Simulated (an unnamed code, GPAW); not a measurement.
Fitting the PBEsol energy curve of MnAu

It takes space group Pm-3m (No. 221, cubic). The conventional cell has a = 3.208 Å, b = 3.208 Å, c = 3.208 Å, α = 90.00°, β = 90.00°, γ = 90.00°. Au (site symmetry m-3m) has 8 Mn at 2.78 Å as nearest neighbours. Mn (site symmetry m-3m) is surrounded by 8 Au at 2.78 Å.

The cell comes from a database or a generator and needn't be the stable form of this composition.

The cell was scaled at fixed shape and fractions and run with the unnamed code, all-electron LAPW, scalar-relativistic; PBEsol, k mesh 8 × 8 × 8 on the cell of 2 atoms, fermi-dirac occupations of 0.05 eV, collinear spin, ferromagnetic start, no spin-orbit coupling. Energies are those that the program minimises, any entropy of the smearing included. For a metal such a mesh isn't converged to the digits shown. The magnetic state is the one that the start led to, which needn't be the lowest.

```csv
V (Å³/atom),energy over the lowest row (meV/atom)
15.5132,0.00
15.8433,0.76
16.1734,6.74
16.5035,17.19
16.8335,?
17.1636,49.27
17.4937,70.22
```

Fit the third-order Birch-Murnaghan form, give V0, B0 and B′, and predict the energy left open.

With y = (V0/V)^(2/3), E = E0 + (9 V0 B0/16) [(y - 1)³ B′ + (y - 1)² (6 - 4y)]. Least squares through the rows shown give V0 = 15.6267 Å³/atom, E0 = -0.35 meV, B0 = 127.2 GPa (1 eV/Å³ = 160.218 GPa) and B′ = 5.04, with a largest miss of 0.06 meV. At V = 16.8335 the form with these constants gives 31.50 meV; the run gave 31.51 meV an atom. Other set-ups at this level, from all their volumes (Å³/atom, GPa): GPAW, PAW data sets generated for this functional: V0 15.805, B0 134.5.

Wall-clock with 2 atoms in the input: PBEsol equation of state in the unnamed code, 2.3 min on 2 threads, on Arm Neoverse V1. Time covers all that its run computed. The hosts were shared, and the unnamed code was a development build.
